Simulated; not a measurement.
input.yaml

```yaml
crystal:
  lattice:
    - [4.3028681788, 0.0, 0.0]
    - [-2.1514340894, 3.7263931519, 0.0]
    - [0.0, 0.0, 7.781180122]
  atoms:
    - { symbol: Ge, position: [0.0, 0.0, 0.0] }
    - { symbol: I, position: [0.3333333333, 0.6666666667, 0.2239539235] }
    - { symbol: I, position: [0.6666666667, 0.3333333333, 0.7760460765] }
basis:
  ecutwfc: 420
kpoints:
  mp_grid: { grid: [9, 9, 4] }
hamiltonian:
  xc: pbe
scf:
  occupations: { method: gaussian, width: 0.02 }
output:
  forces: true
  stress: true
  eigenvalues: true
  write_density: true
  write_potential: true
  elf: true
  volumetric_format: npy
relax:
  adjacent_minimum: "off"
  f_tol: 0.005
  max_steps: 80
  cell: { stress_tol: 0.05 }
```

Run as
```bash
dft run input.yaml --threads 1 --pin off --max-ram 2560MiB --backend cpu --events-out ev --progress --plain --runs-dir out
```

These are results of an electronic-structure code, DFT PBE, scalar-relativistic, plane waves, PAW, not measurements.

From the run's log, abridged:

```
Pseudopotentials: kind: paw
Pseudopotential: Ge, paw, valence charge 14, recommended cutoff 420 eV (normal)
Pseudopotential: I, paw, valence charge 17, recommended cutoff 420 eV (normal)
Functional definition: PBE
Crystal: 3 atoms, lattice volume = 124.765 Å³
Basis set: ecut = 420 eV, 2385 PW (Γ), exchange–correlation on 60×60×108 points (8 copies of the dense FFT grid, shifted against one another)
Bands: 29, of which v1, the nominal top of the filled ones, is band 24 counted from 1 (23 counted from 0)
Symmetry: 12 space group operations
Space group: P-3m1 (ITA 164), of the structure as read, at distance tolerance 5.0e-5 Å
k-points: 43 of 324
Initial density: superposition of atomic densities (neutral atoms: chi_scale 0, normalization atom), corrected by the library's trained network
Initial wavefunctions: pseudopotential atomic-orbital guess
Functional: x = pbe(κ = 0.804, μ = 0.21951497), c = pbe(β = 0.06672455)
SCF iter   1: F=—  HF=-19321.846887 eV  |F-HF|=—  |Δ(HF+E_count)|=         —  Δρ=8.61e-4  dr2=6.11e-4  ethr=1.77e-3  ⟨swp⟩=8.4  Hψ=6142  notcnv=0
SCF iter   2: F=—  HF=-19321.845873 eV  |F-HF|=—  |Δ(HF+E_count)|=   1.01e-3  Δρ=5.09e-4  dr2=2.83e-4  ethr=1.27e-6  ⟨swp⟩=3.0  Hψ=3066  notcnv=0  defer=43
SCF iter   3: F=—  HF=-19321.845916 eV  |F-HF|=—  |Δ(HF+E_count)|=   4.36e-5  Δρ=2.58e-4  dr2=6.00e-5  ethr=5.89e-7  ⟨swp⟩=2.0  Hψ=1832  notcnv=0  defer=43
SCF iter   4: F=—  HF=-19321.846017 eV  |F-HF|=—  |Δ(HF+E_count)|=   1.01e-4  Δρ=7.55e-5  dr2=1.03e-5  ethr=1.25e-7  ⟨swp⟩=2.0  Hψ=2278  notcnv=0  defer=43
SCF iter   5: F=—  HF=-19321.846025 eV  |F-HF|=—  |Δ(HF+E_count)|=   7.52e-6  Δρ=3.84e-5  dr2=2.03e-6  ethr=2.15e-8  ⟨swp⟩=2.8  Hψ=2107  notcnv=0  defer=43
SCF iter   6: F=—  HF=-19321.846026 eV  |F-HF|=—  |Δ(HF+E_count)|=   1.39e-6  Δρ=1.27e-5  dr2=3.88e-7  ethr=4.23e-9  ⟨swp⟩=3.0  Hψ=2274  notcnv=0  defer=43
SCF iter   7: F=-19321.846027 eV  HF=-19321.846027 eV  |F-HF|=6.09e-8  |Δ(HF+E_count)|=   4.59e-7  Δρ=5.84e-6  dr2=7.16e-8  ethr=2.08e-10  ⟨swp⟩=14.8  Hψ=9641  notcnv=0
SCF 1 converged in 7 iterations: F = -19321.846027 eV  dr2 = 7.16e-8
relax step   1: F+E_penalty+E_count = -19321.84602658 eV  Δ(F+E_penalty+E_count) = +0.000e0 eV  max|allowed force component| = 2.853e-4 eV/Å  Δτ_max = 0.0000 Å  P = -0.006 GPa  Ω = 124.765 Å³  (7 SCF iters, dr2 threshold 1.00e-7 eV, accepted)
Initial density: handed on by an earlier stage of this run
Initial wavefunctions: pseudopotential atomic-orbital guess (no wavefunctions were taken with the density)
SCF iter   1: F=—  HF=-19321.846033 eV  |F-HF|=—  |Δ(HF+E_count)|=         —  Δρ=7.16e-6  dr2=7.49e-8  ethr=8.70e-7  ⟨swp⟩=3.0  Hψ=9060  notcnv=0
SCF iter   2: F=—  HF=-19321.846027 eV  |F-HF|=—  |Δ(HF+E_count)|=   5.98e-6  Δρ=3.07e-6  dr2=8.49e-9  ethr=1.56e-10  ⟨swp⟩=2.9  Hψ=2767  notcnv=0
SCF iter   3: F=—  HF=-19321.846027 eV  |F-HF|=—  |Δ(HF+E_count)|=  3.78e-10  Δρ=1.42e-6  dr2=2.65e-9  ethr=1.77e-11  ⟨swp⟩=2.0  Hψ=1849  notcnv=0
SCF iter   4: F=—  HF=-19321.846027 eV  |F-HF|=—  |Δ(HF+E_count)|=   2.90e-9  Δρ=5.91e-7  dr2=6.78e-10  ethr=5.52e-12  ⟨swp⟩=2.0  Hψ=1494  notcnv=0
SCF iter   5: F=—  HF=-19321.846027 eV  |F-HF|=—  |Δ(HF+E_count)|=   1.66e-9  Δρ=1.64e-7  dr2=6.86e-11  ethr=1.41e-12  ⟨swp⟩=2.0  Hψ=1613  notcnv=0
SCF iter   6: F=-19321.846027 eV  HF=-19321.846027 eV  |F-HF|=1.46e-11  |Δ(HF+E_count)|=  2.07e-10  Δρ=4.68e-8  dr2=4.05e-12  ethr=1.00e-12  ⟨swp⟩=7.4  Hψ=5983  notcnv=0
SCF 2 converged in 6 iterations: F = -19321.846027 eV  dr2 = 4.05e-12
SCF converged after 6 iterations
Free energy (F): -19321.846027 eV
Harris-Foulkes:  -19321.846027 eV  (|F-HF|=1.46e-11)
Internal energy: -19321.846027 eV  (E = F + TS)
E sigma→0 (E₀):  -19321.846027 eV
Fermi energy:    4.892153 eV
--- Per-component energies (eV) ---
  E_band       = -1019.078199
  E_kinetic    = 484.306344
  E_local      = -7772.618311  (includes V_loc(G=0)·N_el)
  E_nonlocal   = 229.846577
  E_hartree    = 3744.997438
  E_xc         = -330.123814
  E_vxc        = -319.265146  (∫ρ·V_xc dr)
  E_paw        = -11644.358481  (= ΣΔE_a)
  E_vpaw       = -1131.342903  (= ΣTr[D̂ρ^β])
  E_aug_tail   = 0.000297  (compensation charges beyond the density's cutoff)
  E_ewald      = -4033.896077
  E_smearing   =  0.000000  (= −TS)
--- Forces (eV/Å), atoms counted from 1 ---
  atom   1  Ge     0.00000000     0.00000000     0.00000000
  atom   2  I      0.00000000     0.00000000     0.00025247
  atom   3  I      0.00000000     0.00000000    -0.00025247
--- Stress (GPa, compression-positive) ---
       -0.006437       0.000000       0.000000
        0.000000      -0.006437       0.000000
        0.000000       0.000000      -0.003976
  P = ⅓ Tr σ = -0.0056 GPa (-0.056 kbar)
--- Band table (eV; the first three rows and the last of 43) ---
  k-point 0: bands = ["-40.2354", "-40.2354", "-40.2354", "-40.2354", "-40.2336", "-40.2336", "-40.2334", "-40.2334", "-40.2329", "-40.2328", "-20.2950", "-20.2950", "-20.2943", "-20.2928", "-20.2928", "-8.6072", "-7.8863", "-2.6776", "2.7442", "2.8379", "2.8379", "3.0524", "3.0532", "3.0532", "6.0313", "6.6190", "6.6190", "9.7537", "11.0952"]
  k-point 1: bands = ["-40.2354", "-40.2354", "-40.2354", "-40.2354", "-40.2336", "-40.2336", "-40.2334", "-40.2334", "-40.2329", "-40.2328", "-20.2950", "-20.2950", "-20.2943", "-20.2928", "-20.2928", "-8.5934", "-7.9076", "-2.6393", "2.3923", "2.8291", "2.8291", "3.0660", "3.0660", "3.3817", "5.9662", "6.6007", "6.6007", "10.1158", "10.9444"]
  k-point 2: bands = ["-40.2354", "-40.2354", "-40.2354", "-40.2354", "-40.2336", "-40.2336", "-40.2334", "-40.2334", "-40.2329", "-40.2328", "-20.2950", "-20.2950", "-20.2943", "-20.2928", "-20.2928", "-8.5788", "-7.9296", "-2.6002", "2.1893", "2.8211", "2.8211", "3.0780", "3.0780", "3.5629", "5.9031", "6.5827", "6.5827", "10.6684", "10.7842"]
  k-point 42: bands = ["-40.2352", "-40.2351", "-40.2351", "-40.2351", "-40.2338", "-40.2336", "-40.2336", "-40.2334", "-40.2326", "-40.2326", "-20.2960", "-20.2960", "-20.2931", "-20.2921", "-20.2921", "-7.6738", "-7.6738", "-3.5253", "0.6759", "0.6759", "0.9803", "2.7154", "2.7154", "3.6998", "7.2762", "7.2762", "7.8031", "11.2299", "11.5903"]
--- Relaxed structure (1 steps of the walk, 1 accepted, 1 SCFs on fresh bases) ---
  F+E_penalty+E_count = -19321.84602663 eV   max|allowed force component| = 2.525e-4 eV/Å   (the final SCF, on the basis selected at the relaxed cell)
  cell:  # Å, volume = 124.7648 Å³
    - [4.30286817, 0.0, 0.0]
    - [-2.15143408, 3.72639315, 0.0]
    - [0.0, 0.0, 7.781180122]
  atoms:
    - { symbol: Ge, position: [0.0, 0.0, 0.0] }
    - { symbol: I, position: [0.33333333, 0.66666666, 0.2239539235] }
    - { symbol: I, position: [0.66666666, 0.33333333, 0.7760460765] }
```

The relaxation met its thresholds.

It took 21 s on 1 thread of Arm Neoverse V1, with other jobs on the host, peak memory 0.44 GiB.

The cell holds layers, and where no dispersion correction was added their binding is poorly described.